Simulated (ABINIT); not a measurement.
# NbAs2 (C2/m) in ABINIT: single point with PBEsol

Aim: the single point of NbAs2 with PBEsol.

All numbers are computed with ABINIT 10.8.3 (patched build); they aren't measurements. Logs are shortened: lines on timing, memory, paths and dates and some standing lists are left out, and cuts for length are marked. The log counts tension as positive stress, the text compression.

## (1) The undisturbed crystal

Symmetry: C2/m, No. 12, monoclinic system. The conventional cell has a = 9.368 Å, b = 3.396 Å, c = 7.799 Å, α = 90.00°, β = 119.42°, γ = 90.00°. Around Nb (site symmetry m) lie 8 As at 2.66 to 2.74 Å and 1 Nb at 3.04 Å. Around As (site symmetry m) lie 1 As at 2.44 Å and 3 Nb at 2.66 to 2.67 Å. As (site symmetry m) has 5 Nb at 2.70 to 2.74 Å and 3 As at 2.98 to 3.07 Å as nearest neighbours.

## (2) Single point, PBEsol (atoms moved at random, drawn with an rms of 0.05 Å)

run.abi reads:

```
# Pseudopotentials
pp_dirpath "./"
pseudos "Nb.GGA_PBE-JTH.xml, As.GGA_PBE-JTH.xml"

# Structure
acell 9.4151344357 9.4151344357 14.737974046
rprim
     0.9401328497    -0.3408081936     0.0000000000
     0.9401328497     0.3408081936     0.0000000000
    -0.4912078347     0.0000000000     0.8710424003
ntypat 2
znucl 41 33
natom 6
typat 1 1 2 2 2 2
xred
     0.8452130000     0.8386860000     0.8014040000
     0.1421680000     0.1648700000     0.1930370000
     0.1384010000     0.1376620000     0.5314570000
     0.8670670000     0.8624030000     0.4771070000
     0.5902900000     0.6032030000     0.8969250000
     0.4133470000     0.4014340000     0.1044160000
chkprim 0
chksymtnons 0
tolsym 1.0e-6

# Plane-wave basis
ecut 435.382180 eV
pawecutdg 32.0
pawxcdev 0

# k points
kptopt 1
ngkpt 9 9 4
nshiftk 1
shiftk 0.0 0.0 0.0

# Exchange and correlation
ixc -116133

# Bands and occupations
nband 52
occopt 3
tsmear 0.05 eV

# SCF cycle
nstep 100
tolvrs 1.0e-9

# Output
iomode 3
prtwf 0
prtden 0
prteig 0
prtebands 0
```

Potentials or basis: JTH PAW PBE v2.0.

On the command line:

```
$ mpirun --bind-to none -np 4 abinit run.abi > log 2>&1
```

run.abo:

```text
.Version 10.8.3 of ABINIT
 Symmetries : space group P1 (#  1); Bravais aP (primitive triclinic)
================================================================================
 Values of the parameters that define the memory need of the present run
     intxc =       0    ionmov =       0      iscf =      17    lmnmax =      18
     lnmax =       6     mgfft =      54  mpssoang =       3    mqgrid =    3270
     natom =       6  nloc_mem =       2    nspden =       1   nspinor =       1
    nsppol =       1      nsym =       1    n1xccc =       1    ntypat =       2
    occopt =       3   xclevel =       2
       mpw =        2249          nfft =       69984          nkpt =         163
Pmy_natom=         2
 PAW method is used; the additional fine FFT grid is defined by:
   mgfftf=        80    nfftf =    184320
================================================================================
================================================================================

--------------------------------------------------------------------------------
------------- Echo of variables that govern the present computation ------------
--------------------------------------------------------------------------------
 -outvars: echo values of preprocessed input variables --------
            acell      9.4151344357E+00  9.4151344357E+00  1.4737974046E+01 Bohr
              amu      9.29063800E+01  7.49215900E+01
          chkprim           0
      chksymtnons           0
             ecut      1.60000000E+01 Hartree
                       outvar_i_n : Printing only first  50 k-points.
              ixc     -116133
                       outvar_i_n : Printing only first  50 k-points.
         kptrlatt        9    0    0      0    9    0      0    0    4
          kptrlen      5.77575893E+01
            natom           6
            nband          52
            ngfft          36      36      54
          ngfftdg          48      48      80
             nkpt         163
            nstep         100
             nsym           1
           ntypat           2
                       prtocc : prtvol=0, do not print more k-points.
           occopt           3
        pawecutdg      3.20000000E+01 Hartree
         pawxcdev           0
           prtden           0
        prtebands           0
           prteig           0
            prtwf           0
            rprim      9.4013284970E-01 -3.4080819360E-01  0.0000000000E+00
                       9.4013284970E-01  3.4080819360E-01  0.0000000000E+00
                      -4.9120783470E-01  0.0000000000E+00  8.7104240030E-01
          spgroup           1
           tolsym      1.00000000E-06
           tolvrs      1.00000000E-09
           tsmear      1.83746611E-03 Hartree
            typat      1  1  2  2  2  2
           useylm           1
                       outvars : Printing only first  50 k-points.
           xangst      4.8172603645E+00 -1.1082845992E-02  5.4441454769E+00
                       6.9865477581E-01  3.8547995973E-02  1.3113504680E+00
                      -7.4289542093E-01 -1.2548219991E-03  3.6103254073E+00
                       6.2730740022E+00 -7.9194719944E-03  3.2411117439E+00
                       2.1542644072E+00  2.1926273985E-02  6.0930444343E+00
                       3.4164238248E+00 -2.0228273986E-02  7.0932500226E-01
            xcart      9.1033027661E+00 -2.0943543621E-02  1.0287943941E+01
                       1.3202661828E+00  7.2845155091E-02  2.4780932395E+00
                      -1.4038688857E+00 -2.3712699151E-03  6.8225262452E+00
                       1.1854391832E+01 -1.4965633131E-02  6.1248135395E+00
                       4.0709697324E+00  4.1434652792E-02  1.1514185254E+01
                       6.4561053588E+00 -3.8225897833E-02  1.3404299885E+00
             xred      8.4521300000E-01  8.3868600000E-01  8.0140400000E-01
                       1.4216800000E-01  1.6487000000E-01  1.9303700000E-01
                       1.3840100000E-01  1.3766200000E-01  5.3145700000E-01
                       8.6706700000E-01  8.6240300000E-01  4.7710700000E-01
                       5.9029000000E-01  6.0320300000E-01  8.9692500000E-01
                       4.1334700000E-01  4.0143400000E-01  1.0441600000E-01
            znucl       41.00000   33.00000

================================================================================

 chkinp: Checking input parameters for consistency.

================================================================================
== DATASET  1 ==================================================================

--- !DatasetInfo
iteration_state: {dtset: 1, }
dimensions: {natom: 6, nkpt: 163, mband: 52, nsppol: 1, nspinor: 1, nspden: 1, mpw: 2249, }
cutoff_energies: {ecut:  16.0, pawecutdg:  32.0, }
electrons: {nelect:   8.60000000E+01, charge:   0.00000000E+00, occopt:   3.00000000E+00, tsmear:   1.83746611E-03, }
meta: {optdriver: 0, ionmov: 0, optcell: 0, iscf: 17, paral_kgb: 0, }
...

 Real(R)+Recip(G) space primitive vectors, cartesian coordinates (Bohr,Bohr^-1):
 R(1)=  8.8514772 -3.2087550  0.0000000  G(1)=  0.0564877 -0.1558237  0.0318552
 R(2)=  8.8514772  3.2087550  0.0000000  G(2)=  0.0564877  0.1558237  0.0318552
 R(3)= -7.2394083  0.0000000 12.8374003  G(3)=  0.0000000  0.0000000  0.0778974
 Unit cell volume ucvol=  7.2922137E+02 bohr^3
 Angles (23,13,12)=  1.17503359E+02  1.17503359E+02  3.98522425E+01 degrees

 Coarse grid specifications (used for wave-functions):

 getcut: wavevector=  0.0000  0.0000  0.0000  ngfft=  36  36  54
[... 105 lines left out ...]
    2        2.22094         10.12569693
    3        2.10392         12.68632730
    4        2.10392         12.66776467
    5        2.10392         12.68028365
    6        2.10392         12.68083362

================================================================================

 ----iterations are completed or convergence reached----

 Mean square residual over all n,k,spin=   15.543E-08; max=  44.058E-05
 reduced coordinates (array xred) for    6 atoms
       0.845213000000      0.838686000000      0.801404000000
       0.142168000000      0.164870000000      0.193037000000
       0.138401000000      0.137662000000      0.531457000000
       0.867067000000      0.862403000000      0.477107000000
       0.590290000000      0.603203000000      0.896925000000
       0.413347000000      0.401434000000      0.104416000000
 rms dE/dt=  9.4180E-02; max dE/dt=  1.5563E-01; dE/dt below (all hartree)
    1       0.008906707847     -0.016248724457     -0.067621736544
    2      -0.130848474243     -0.062474461822     -0.107658527615
    3      -0.119393359239     -0.118038874769      0.155629672711
    4       0.142751922251      0.126232918194      0.045575649312
    5      -0.009644181243     -0.002345146203      0.069114930655
    6       0.108939461845      0.073367529810     -0.095934469706

 cartesian coordinates (angstrom) at end:
    1      4.81726036451914    -0.01108284599220     5.44414547686514
    2      0.69865477580653     0.03854799597286     1.31135046795077
    3     -0.74289542092686    -0.00125482199912     3.61032540728311
    4      6.27307400222198    -0.00791947199442     3.24111174392778
    5      2.15426440718170     0.02192627398456     6.09304443431436
    6      3.41642382477354    -0.02022827398576     0.70932500226147

 cartesian forces (hartree/bohr) at end:
    1      0.00042608159045     0.00391412866924     0.00549622457589
    2      0.01093172465651    -0.01065997342078     0.01453944425199
    3      0.01342335950507    -0.00021674406913    -0.00456490964852
    4     -0.01518299991259     0.00256836865393    -0.01212400189181
    5      0.00068859770769    -0.00114304580394    -0.00500716417918
    6     -0.01028676354714     0.00553726597068     0.00166040689164
 frms,max,avg= 8.3050021E-03 1.5183000E-02  -1.135E-05  5.683E-06  5.214E-06 h/b

 cartesian forces (eV/Angstrom) at end:
    1      0.02190999630962     0.20127258867736     0.28262723119810
    2      0.56213188330096    -0.54815787291079     0.74764828390111
    3      0.69025689869695    -0.01114542815554    -0.23473709212869
    4     -0.78074124652772     0.13207082631602    -0.62344124378672
    5      0.03540911781308    -0.05877777849879    -0.25747873446168
    6     -0.52896664959288     0.28473766457174     0.08538155527788
 frms,max,avg= 4.2706038E-01 7.8074125E-01  -5.835E-04  2.922E-04  2.681E-04 e/A
 length scales=  9.415134435700  9.415134435700 14.737974046000 bohr
              =  4.982274577580  4.982274577580  7.798999994732 angstroms
 Fermi (or HOMO) energy (hartree) =   0.35904   Average Vxc (hartree)=  -0.41652
 Eigenvalues (hartree) for nkpt= 163  k points:
 kpt#   1, nband= 52, wtk=  0.00309, kpt=  0.0000  0.0000  0.0000 (reduced coord)
  -1.65886   -1.65695   -0.94810   -0.94607   -0.94444   -0.94413   -0.94333   -0.94264
  -0.94195   -0.94146   -0.94090   -0.94004   -0.93719   -0.93688   -0.93634   -0.93627
  -0.93607   -0.93570   -0.93569   -0.93549   -0.93515   -0.93472   -0.78674   -0.78218
  -0.78078   -0.77808   -0.77628   -0.77415   -0.14890   -0.08012   -0.01228    0.04692
   0.13779    0.16960    0.18606    0.26323    0.28491    0.28752    0.29350    0.29401
   0.31598    0.33203    0.35295    0.38442    0.40150    0.42627    0.46485    0.46941
   0.49001    0.49327    0.52813    0.54709
      occupation numbers for kpt#   1
   2.00000    2.00000    2.00000    2.00000    2.00000    2.00000    2.00000    2.00000
   2.00000    2.00000    2.00000    2.00000    2.00000    2.00000    2.00000    2.00000
   2.00000    2.00000    2.00000    2.00000    2.00000    2.00000    2.00000    2.00000
   2.00000    2.00000    2.00000    2.00000    2.00000    2.00000    2.00000    2.00000
   2.00000    2.00000    2.00000    2.00000    2.00000    2.00000    2.00000    2.00000
   2.00000    2.00000    1.93004    0.00000    0.00000    0.00000    0.00000    0.00000
   0.00000    0.00000    0.00000    0.00000
 prteigrs : prtvol=0 or 1, do not print more k-points.

--- !EnergyTerms
iteration_state     : {dtset: 1, }
comment             : Components of total free energy in Hartree
kinetic             :  4.20946315868753E+01
hartree             :  1.39074854365578E+02
xc                  : -2.17399790918638E+01
Ewald energy        : -3.53948818484841E+02
psp_core            :  1.47487439695224E+01
local_psp           : -4.12553179553316E+02
PAW spherical_terms :  2.17682476327202E+01
internal            : -5.70555499575326E+02
'-kT*entropy'       : -1.57459059802194E-04
total_energy        : -5.70555657034386E+02
total_energy_eV     : -1.55256103583921E+04
...

--- !EnergyTermsDC
iteration_state     : {dtset: 1, }
comment             : '"Double-counting" decomposition of free energy'
band_energy         : -4.82970315650527E+01
Ewald energy        : -3.53948818484841E+02
psp_core            :  1.47487439695224E+01
xc_dc               : -1.34118469504525E+02
PAW spherical_terms : -4.89399234306210E+01
internal            : -5.70555499015518E+02
'-kT*entropy'       : -1.57459059802194E-04
total_energy_dc     : -5.70555656474577E+02
total_energy_dc_eV  : -1.55256103431590E+04
...

--- !EnergyTermsWithPAWCore
iteration_state     : {dtset: 1, }
comment             : 'Components of total free energy, including PAW core contributions'
Total energy        : -1.66735130885404E+04
Total energy DC     : -1.66735130879805E+04
Total energy (eV)   : -4.53709404729691E+05
Total energy DC (eV): -4.53709404714458E+05
...

 Cartesian components of stress tensor (hartree/bohr^3)
  sigma(1 1)=  3.86125442E-05  sigma(3 2)= -6.58312713E-07
  sigma(2 2)=  8.96225211E-05  sigma(3 1)=  7.79668300E-06
  sigma(3 3)=  6.13607429E-05  sigma(2 1)=  1.31314491E-05

-Cartesian components of stress tensor (GPa)         [Pressure= -1.8594E+00 GPa]
- sigma(1 1)=  1.13602027E+00  sigma(3 2)= -1.93682287E-02
- sigma(2 2)=  2.63678561E+00  sigma(3 1)=  2.29386333E-01
- sigma(3 3)=  1.80529538E+00  sigma(2 1)=  3.86340569E-01

== END DATASET(S) ==============================================================
================================================================================

 -outvars: echo values of variables after computation  --------
            acell      9.4151344357E+00  9.4151344357E+00  1.4737974046E+01 Bohr
           etotal     -5.7055565647E+02
            fcart      4.2608159045E-04  3.9141286692E-03  5.4962245759E-03
                       1.0931724657E-02 -1.0659973421E-02  1.4539444252E-02
                       1.3423359505E-02 -2.1674406913E-04 -4.5649096485E-03
                      -1.5182999913E-02  2.5683686539E-03 -1.2124001892E-02
                       6.8859770769E-04 -1.1430458039E-03 -5.0071641792E-03
                      -1.0286763547E-02  5.5372659707E-03  1.6604068916E-03
            rprim      9.4013284970E-01 -3.4080819360E-01  0.0000000000E+00
                       9.4013284970E-01  3.4080819360E-01  0.0000000000E+00
                      -4.9120783470E-01  0.0000000000E+00  8.7104240030E-01
           strten      3.8612544191E-05  8.9622521120E-05  6.1360742878E-05
                      -6.5831271348E-07  7.7966829972E-06  1.3131449052E-05
           xangst      4.8172603645E+00 -1.1082845992E-02  5.4441454769E+00
                       6.9865477581E-01  3.8547995973E-02  1.3113504680E+00
                      -7.4289542093E-01 -1.2548219991E-03  3.6103254073E+00
                       6.2730740022E+00 -7.9194719944E-03  3.2411117439E+00
                       2.1542644072E+00  2.1926273985E-02  6.0930444343E+00
                       3.4164238248E+00 -2.0228273986E-02  7.0932500226E-01
             xred      8.4521300000E-01  8.3868600000E-01  8.0140400000E-01
                       1.4216800000E-01  1.6487000000E-01  1.9303700000E-01
                       1.3840100000E-01  1.3766200000E-01  5.3145700000E-01
                       8.6706700000E-01  8.6240300000E-01  4.7710700000E-01
                       5.9029000000E-01  6.0320300000E-01  8.9692500000E-01
                       4.1334700000E-01  4.0143400000E-01  1.0441600000E-01
 Calculation completed.
```

It took 7.3 min on 4 MPI ranks of Arm Neoverse V2, shared host; peak memory 0.92 GiB.

What came out:

- Free energy: -15525.6103 eV
- Pressure: -1.9 GPa
- Largest force: 1.084 eV/Å
- Band gap on the k mesh: none (metal or under the smearing width)
- Valence electrons inside the program's atomic spheres: Nb 10.15, 10.13; As 12.69, 12.67, 12.68

Forces in eV/Å, atoms in the order of the input:
```
Nb   0.022  0.201  0.283
Nb   0.562 -0.548  0.748
As   0.690 -0.011 -0.235
As  -0.781  0.132 -0.623
As   0.035 -0.059 -0.257
As  -0.529  0.285  0.085
```

Caveat: the PAW data sets were made with another functional, which shifts forces and pressure a little.
